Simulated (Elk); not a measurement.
Files that Elk wrote for Bi, in atomic units. All numbers below come from DFT, PBE, all-electron APW+lo, Dirac cores, scalar-relativistic bands in Elk 11.2.3 with local patches.

```
CELL_PARAMETERS angstrom
4.65615 0.00000 0.00000
0.00000 4.65863 0.00000
-0.05936 0.00000 6.45647
ATOMIC_POSITIONS crystal
Bi 0.82632 0.25000 0.23615
Bi 0.69753 0.25000 0.73420
Bi 0.30247 0.75000 0.26580
Bi 0.17368 0.75000 0.76385
```

The cell is the one relaxed in the Materials Project (mp-567379), not relaxed further here; entries there can be hypothetical.

Sampling and basis: a Γ-centred 6×6×5 k mesh, Fermi–Dirac smearing of 0.0272 eV, R·Kmax = 8 on the mean sphere radius, lmax = 10, no spin polarisation; no run of a second program bears this one out, and levels, gaps and moments can depend on Elk's basis and start.

LINENGY.OUT

```
Species : 1 (Bi), atom : 1
 APW functions :
  l = 0, energy derivative = 0 :   0.1500000000    
  l = 1, energy derivative = 0 :   0.1500000000    
  l = 2, energy derivative = 0 :   0.1500000000    
  l = 3, energy derivative = 0 :   0.1500000000    
  l = 4, energy derivative = 0 :   0.1500000000    
  l = 5, energy derivative = 0 :   0.1500000000    
  l = 6, energy derivative = 0 :   0.1500000000    
  l = 7, energy derivative = 0 :   0.1500000000    
  l = 8, energy derivative = 0 :   0.1500000000    
  l = 9, energy derivative = 0 :   0.1500000000    
  l = 10, energy derivative = 0 :   0.1500000000    
 local-orbital functions :
  l.o. = 1, l = 0, energy derivative = 0 :   0.1500000000    
  l.o. = 1, l = 0, energy derivative = 1 :   0.1500000000    
  l.o. = 2, l = 1, energy derivative = 0 :   0.1500000000    
  l.o. = 2, l = 1, energy derivative = 1 :   0.1500000000    
  l.o. = 3, l = 2, energy derivative = 0 :   0.1500000000    
  l.o. = 3, l = 2, energy derivative = 1 :   0.1500000000    
  l.o. = 4, l = 2, energy derivative = 0 :   0.1500000000    
  l.o. = 4, l = 2, energy derivative = 0 :  -0.6253451182    
  l.o. = 5, l = 0, energy derivative = 0 :   0.1500000000    
  l.o. = 5, l = 0, energy derivative = 0 :  -0.5365193348E-01
Species : 1 (Bi), atom : 2
 APW functions :
  l = 0, energy derivative = 0 :   0.1500000000    
  l = 1, energy derivative = 0 :   0.1500000000    
  l = 2, energy derivative = 0 :   0.1500000000    
  l = 3, energy derivative = 0 :   0.1500000000    
  l = 4, energy derivative = 0 :   0.1500000000    
  l = 5, energy derivative = 0 :   0.1500000000    
  l = 6, energy derivative = 0 :   0.1500000000    
  l = 7, energy derivative = 0 :   0.1500000000    
  l = 8, energy derivative = 0 :   0.1500000000    
  l = 9, energy derivative = 0 :   0.1500000000    
  l = 10, energy derivative = 0 :   0.1500000000    
 local-orbital functions :
  l.o. = 1, l = 0, energy derivative = 0 :   0.1500000000    
  l.o. = 1, l = 0, energy derivative = 1 :   0.1500000000    
  l.o. = 2, l = 1, energy derivative = 0 :   0.1500000000    
  l.o. = 2, l = 1, energy derivative = 1 :   0.1500000000    
  l.o. = 3, l = 2, energy derivative = 0 :   0.1500000000    
  l.o. = 3, l = 2, energy derivative = 1 :   0.1500000000    
  l.o. = 4, l = 2, energy derivative = 0 :   0.1500000000    
  l.o. = 4, l = 2, energy derivative = 0 :  -0.6223433711    
  l.o. = 5, l = 0, energy derivative = 0 :   0.1500000000    
  l.o. = 5, l = 0, energy derivative = 0 :  -0.5103741354E-01
Species : 1 (Bi), atom : 3
 APW functions :
  l = 0, energy derivative = 0 :   0.1500000000    
  l = 1, energy derivative = 0 :   0.1500000000    
  l = 2, energy derivative = 0 :   0.1500000000    
  l = 3, energy derivative = 0 :   0.1500000000    
  l = 4, energy derivative = 0 :   0.1500000000    
  l = 5, energy derivative = 0 :   0.1500000000    
  l = 6, energy derivative = 0 :   0.1500000000    
  l = 7, energy derivative = 0 :   0.1500000000    
  l = 8, energy derivative = 0 :   0.1500000000    
  l = 9, energy derivative = 0 :   0.1500000000    
  l = 10, energy derivative = 0 :   0.1500000000    
 local-orbital functions :
  l.o. = 1, l = 0, energy derivative = 0 :   0.1500000000    
  l.o. = 1, l = 0, energy derivative = 1 :   0.1500000000    
  l.o. = 2, l = 1, energy derivative = 0 :   0.1500000000    
  l.o. = 2, l = 1, energy derivative = 1 :   0.1500000000    
  l.o. = 3, l = 2, energy derivative = 0 :   0.1500000000    
  l.o. = 3, l = 2, energy derivative = 1 :   0.1500000000    
  l.o. = 4, l = 2, energy derivative = 0 :   0.1500000000    
  l.o. = 4, l = 2, energy derivative = 0 :  -0.6223433711    
  l.o. = 5, l = 0, energy derivative = 0 :   0.1500000000    
  l.o. = 5, l = 0, energy derivative = 0 :  -0.5103741354E-01
Species : 1 (Bi), atom : 4
 APW functions :
  l = 0, energy derivative = 0 :   0.1500000000    
  l = 1, energy derivative = 0 :   0.1500000000    
  l = 2, energy derivative = 0 :   0.1500000000    
  l = 3, energy derivative = 0 :   0.1500000000    
  l = 4, energy derivative = 0 :   0.1500000000    
  l = 5, energy derivative = 0 :   0.1500000000    
  l = 6, energy derivative = 0 :   0.1500000000    
  l = 7, energy derivative = 0 :   0.1500000000    
  l = 8, energy derivative = 0 :   0.1500000000    
  l = 9, energy derivative = 0 :   0.1500000000    
  l = 10, energy derivative = 0 :   0.1500000000    
 local-orbital functions :
  l.o. = 1, l = 0, energy derivative = 0 :   0.1500000000    
  l.o. = 1, l = 0, energy derivative = 1 :   0.1500000000    
  l.o. = 2, l = 1, energy derivative = 0 :   0.1500000000    
  l.o. = 2, l = 1, energy derivative = 1 :   0.1500000000    
  l.o. = 3, l = 2, energy derivative = 0 :   0.1500000000    
  l.o. = 3, l = 2, energy derivative = 1 :   0.1500000000    
  l.o. = 4, l = 2, energy derivative = 0 :   0.1500000000    
  l.o. = 4, l = 2, energy derivative = 0 :  -0.6253451182    
  l.o. = 5, l = 0, energy derivative = 0 :   0.1500000000    
  l.o. = 5, l = 0, energy derivative = 0 :  -0.5365193348E-01
```

EVALCORE.OUT

```
Species :    1 (Bi), atom :    1
 n =  1, l =  0, k =  1 :   -3326.294268    
 n =  2, l =  0, k =  1 :   -596.7959831    
 n =  2, l =  1, k =  1 :   -573.2838550    
 n =  2, l =  1, k =  2 :   -488.0169892    
 n =  3, l =  0, k =  1 :   -143.7624784    
 n =  3, l =  1, k =  1 :   -133.1600784    
 n =  3, l =  1, k =  2 :   -114.0675843    
 n =  3, l =  2, k =  2 :   -96.73914203    
 n =  3, l =  2, k =  3 :   -92.69265965    
 n =  4, l =  0, k =  1 :   -32.71483352    
 n =  4, l =  1, k =  1 :   -28.10747981    
 n =  4, l =  1, k =  2 :   -23.40243046    
 n =  4, l =  2, k =  2 :   -15.92192988    
 n =  4, l =  2, k =  3 :   -15.04399795    
 n =  4, l =  3, k =  3 :   -5.337369342    
 n =  4, l =  3, k =  4 :   -5.135590006    
 n =  5, l =  0, k =  1 :   -5.415995596    
 n =  5, l =  1, k =  1 :   -3.820400765    
 n =  5, l =  1, k =  2 :   -2.914697961    
Species :    1 (Bi), atom :    2
 n =  1, l =  0, k =  1 :   -3326.291135    
 n =  2, l =  0, k =  1 :   -596.7929302    
 n =  2, l =  1, k =  1 :   -573.2807881    
 n =  2, l =  1, k =  2 :   -488.0139324    
 n =  3, l =  0, k =  1 :   -143.7594401    
 n =  3, l =  1, k =  1 :   -133.1570384    
 n =  3, l =  1, k =  2 :   -114.0645455    
 n =  3, l =  2, k =  2 :   -96.73610688    
 n =  3, l =  2, k =  3 :   -92.68962473    
 n =  4, l =  0, k =  1 :   -32.71179945    
 n =  4, l =  1, k =  1 :   -28.10444551    
 n =  4, l =  1, k =  2 :   -23.39939702    
 n =  4, l =  2, k =  2 :   -15.91889801    
 n =  4, l =  2, k =  3 :   -15.04096652    
 n =  4, l =  3, k =  3 :   -5.334339447    
 n =  4, l =  3, k =  4 :   -5.132560313    
 n =  5, l =  0, k =  1 :   -5.412976557    
 n =  5, l =  1, k =  1 :   -3.817374673    
 n =  5, l =  1, k =  2 :   -2.911661795    
Species :    1 (Bi), atom :    3
 n =  1, l =  0, k =  1 :   -3326.291135    
 n =  2, l =  0, k =  1 :   -596.7929302    
 n =  2, l =  1, k =  1 :   -573.2807881    
 n =  2, l =  1, k =  2 :   -488.0139324    
 n =  3, l =  0, k =  1 :   -143.7594401    
 n =  3, l =  1, k =  1 :   -133.1570384    
 n =  3, l =  1, k =  2 :   -114.0645455    
 n =  3, l =  2, k =  2 :   -96.73610688    
 n =  3, l =  2, k =  3 :   -92.68962473    
 n =  4, l =  0, k =  1 :   -32.71179945    
 n =  4, l =  1, k =  1 :   -28.10444551    
 n =  4, l =  1, k =  2 :   -23.39939702    
 n =  4, l =  2, k =  2 :   -15.91889801    
 n =  4, l =  2, k =  3 :   -15.04096652    
 n =  4, l =  3, k =  3 :   -5.334339447    
 n =  4, l =  3, k =  4 :   -5.132560313    
 n =  5, l =  0, k =  1 :   -5.412976557    
 n =  5, l =  1, k =  1 :   -3.817374673    
 n =  5, l =  1, k =  2 :   -2.911661795    
Species :    1 (Bi), atom :    4
 n =  1, l =  0, k =  1 :   -3326.294268    
 n =  2, l =  0, k =  1 :   -596.7959831    
 n =  2, l =  1, k =  1 :   -573.2838550    
 n =  2, l =  1, k =  2 :   -488.0169892    
 n =  3, l =  0, k =  1 :   -143.7624784    
 n =  3, l =  1, k =  1 :   -133.1600784    
 n =  3, l =  1, k =  2 :   -114.0675843    
 n =  3, l =  2, k =  2 :   -96.73914203    
 n =  3, l =  2, k =  3 :   -92.69265965    
 n =  4, l =  0, k =  1 :   -32.71483352    
 n =  4, l =  1, k =  1 :   -28.10747981    
 n =  4, l =  1, k =  2 :   -23.40243046    
 n =  4, l =  2, k =  2 :   -15.92192988    
 n =  4, l =  2, k =  3 :   -15.04399795    
 n =  4, l =  3, k =  3 :   -5.337369342    
 n =  4, l =  3, k =  4 :   -5.135590006    
 n =  5, l =  0, k =  1 :   -5.415995596    
 n =  5, l =  1, k =  1 :   -3.820400765    
 n =  5, l =  1, k =  2 :   -2.914697961
```

EFG.OUT

```
(electric field gradient tensor is in Cartesian coordinates)
Species :    1 (Bi), atom :    1
 EFG tensor :
 -0.2709724313      0.3374173682E-16  0.3467580081    
  0.3374173682E-16 -0.3705986082      0.4652406048E-18
  0.3467580081      0.4652406048E-18  0.6415710396    
 trace :  -0.1054711873E-13
 eigenvalues :
 -0.3877844705     -0.3705986082      0.7583830787    
Species :    1 (Bi), atom :    2
 EFG tensor :
 -0.6765961071E-01 -0.1910928016E-17 -0.4240155656    
 -0.1910928016E-17  0.9371818667E-01 -0.4142670945E-16
 -0.4240155656     -0.4142670945E-16 -0.2605857596E-01
 trace :  -0.2990663273E-14
 eigenvalues :
 -0.4713845477      0.9371818667E-01  0.3776663610    
Species :    1 (Bi), atom :    3
 EFG tensor :
 -0.6765961071E-01  0.2455487716E-16 -0.4240155656    
  0.2455487716E-16  0.9371818667E-01 -0.5366194539E-16
 -0.4240155656     -0.5366194539E-16 -0.2605857596E-01
 trace :  -0.2067790383E-14
 eigenvalues :
 -0.4713845477      0.9371818667E-01  0.3776663610    
Species :    1 (Bi), atom :    4
 EFG tensor :
 -0.2709724313      0.3061972219E-16  0.3467580081    
  0.3061972219E-16 -0.3705986082     -0.1279285416E-16
  0.3467580081     -0.1279285416E-16  0.6415710396    
 trace :   0.4218847494E-14
 eigenvalues :
 -0.3877844705     -0.3705986082      0.7583830787
```

Q: Convert the first atom's largest eigenvalue in EFG.OUT to Vzz in SI units.

A: Elk prints second derivatives of an electron's potential energy, so Vzz = −(0.7584) × 9.7174×10²¹ V/m² = -7.37×10²¹ V/m².

Q: The reference level, the Fermi level, lies at 0.20627 Ha. How far below it, in eV, is the 3d5/2 level of the first atom?

A: 2527.9 eV.

Cost: the Elk run behind this (4 atoms in its input) took 2.7 min of wall time on one thread of Intel Xeon 6975P-C (Granite Rapids). Launch command: `OMP_NUM_THREADS=1 elk`. The host was shared with other jobs, which can slow a run.
